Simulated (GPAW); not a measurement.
A run of GPAW 26.7.0 is set up as follows.

The input run.py:

```python
from ase.dft.bandgap import bandgap
from ase.io import read, write
from ase.units import GPa
from gpaw import GPAW, PW

atoms = read('SiC.xyz')

calc = GPAW(mode=PW(800),
            xc='PBE',
            kpts={'size': (10, 10, 10), 'gamma': True},
            occupations={'name': 'methfessel-paxton', 'order': 0, 'width': 0.024},
            nbands=11,
            convergence={'density': 1e-05, 'energy': 1e-05},
            maxiter=150,
            txt='gpaw.txt')
atoms.calc = calc
energy = atoms.get_potential_energy()
forces = atoms.get_forces()
stress = atoms.get_stress()
calc.write('gs.gpw')
write('result.traj', atoms)
print(f'Energy: {energy:.6f} eV')
print('Forces (eV/A):')
print(forces.round(4))
print('Stress (GPa):', (stress / GPa).round(3))
print('Fermi level:', round(calc.get_fermi_level(), 4), 'eV')
print(f'Gap: {bandgap(calc)[0]:.4f} eV, direct: {bandgap(calc, direct=True)[0]:.4f} eV')
```

Contents of SiC.xyz:

```xyz
2
Lattice="0.0000000000 2.1790000000 2.1790000000 2.1790000000 0.0000000000 2.1790000000 2.1790000000 2.1790000000 0.0000000000" Properties=species:S:1:pos:R:3 pbc="T T T"
Si     0.0000000000      0.0000000000      0.0000000000
C      3.2685000000      3.2685000000      3.2685000000
```

Potentials or basis: GPAW PAW data sets (gpaw-data 1.2.1), pw.

Run with:

```sh
$ OMP_NUM_THREADS=1 python run.py
```

Predict the band gap on the k mesh.

1.35 eV, indirect (least direct gap 4.54 eV).

Estimate the pressure.

4.5 GPa.

**The experiment to reproduce.**

From “Insight into the structural, elastic and electronic properties of a new orthorhombic 6O-SiC polytype”, 2020, pmc:7200658, for a bulk crystal of SiC: band gap 2.4 eV (indirect).

A measured gap of SiC is 2.4 eV (indirect; quoted in “Insight into the structural, elastic and electronic properties of a new orthorhombic 6O-SiC polytype”, 2020, pmc:7200658); the calculated 1.35 eV misses it by -1.05 eV. The value is that of PBE on a finite k mesh, which can miss the band edges, without temperature or zero-point motion. Semilocal functionals fall short of measured gaps as a rule.

Run time: the PBE single point behind this (2 atoms in its input) needed 9.9 s of wall time on one thread of Intel Xeon Platinum 8488C (Sapphire Rapids). The host was shared, so the time is rough.
